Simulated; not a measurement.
FeAs2 (Pnnm) from a database structure, relaxed with r2SCAN in a PAW code. The symmetry is Pnnm (No. 58, orthorhombic); a = 5.250 Å, b = 5.967 Å, c = 2.872 Å in the conventional setting, 15.00 Å³ an atom. Fe is surrounded by 6 As at 2.36 Å; As is surrounded by 3 Fe at 2.36 Å and 1 As at 2.49 Å.

The axes x, y and z are those of this cell:
```xyz
6
Lattice="5.2501 0.0000 0.0000 0.0000 5.9666 0.0000 0.0000 0.0000 2.8723" Properties=species:S:1:pos:R:3 pbc="T T T"
Fe    0.0000    0.0000    0.0000
Fe    2.6251    2.9833    1.4361
As    0.9380    2.1660    0.0000
As    4.3121    3.8005    0.0000
As    3.5631    0.8172    1.4361
As    1.6870    5.1493    1.4361
```

Unstrained: The r2SCAN gap is indirect, 0.512 eV (k = (0, 0.495, 0.182) to Γ–Z (0.56 of the way from Γ)), below the direct gap of 0.694 eV at Γ–T (0.50 of the way from Γ). The HSE06 gap is indirect, 1.325 eV (R to Γ–Z (0.56 of the way from Γ)), below the direct gap of 1.693 eV at Γ–T (0.50 of the way from Γ). Meshes: r2SCAN 6×4×8, HSE06 4×4×6. Strains are changes of length per length, and xy shears are angles. After each strain the atoms were relaxed again with r2SCAN in this cell and within any symmetry left, so distortions that break it or need a larger cell weren't tested; points keep the names that they have in the unstrained zone. Spin-unpolarised throughout; all numbers are computed.

**Question.** For epitaxial +4.01 % in the xy plane, how far does the free direction move, and what happens to the gap?

**Answer.** The normal strain at zero normal stress is -1.71 %, 0.43 of the in-plane strain with the sign turned. r2SCAN: the gap goes from 0.512 to 0.536 eV (+0.024 eV); the edges go from (0, 0.495, 0.182) → Γ–Z (0.56) to R → Γ–Z (0.57). HSE06: the gap goes from 1.325 to 1.363 eV (+0.038 eV); the edges go from R → Γ–Z (0.56) to R → Γ–Z (0.57).

**Question.** Apply uniaxial +4.98 % along x, other directions held. How far does the gap move, against the unstrained cell?

**Answer.** r2SCAN: the gap goes from 0.512 to 0.423 eV (-0.089 eV); the edges go from (0, 0.495, 0.182) → Γ–Z (0.56) to R → Γ–Z (0.56). HSE06: the gap goes from 1.325 to 1.191 eV (-0.134 eV). The r2SCAN energy rises by 36.1 meV an atom.

**Question.** Estimate what xy shear, engineering strain (angle) -1.35 % does to the gap.

**Answer.** r2SCAN: the gap goes from 0.512 to 0.486 eV (-0.026 eV); the edges go from (0, 0.495, 0.182) → Γ–Z (0.56) to R → Γ–Z (0.56). HSE06: the gap goes from 1.325 to 1.311 eV (-0.014 eV). The r2SCAN energy rises by 1.4 meV an atom.

Spin-orbit coupling is left out.

Where an edge lies off the special points, it is a point of the mesh or the k point where a search put PBE's edge or least direct gap, reused for the other functionals, whose own edges may lie a little apart.

Coordinates of k points refer to the reciprocal vectors of the primitive cell of the runs.

The meshes of the hybrids are coarse, so their gaps aren't converged to the digits shown.

Wall time of the runs with 6 atoms in the input: r2SCAN single point (4 runs), 15 to 18 s each; HSE06 single point (4 runs), 3.3 to 3.6 min each. They ran on 4 threads of Arm Neoverse V1. Launch command: `dft run input.yaml --threads 4 --pin off --max-ram 4608MiB --backend cpu --events-out ev --progress --plain --runs-dir out`. Each time covers all that its run computed. The hosts were shared with other jobs. The program was a development build.
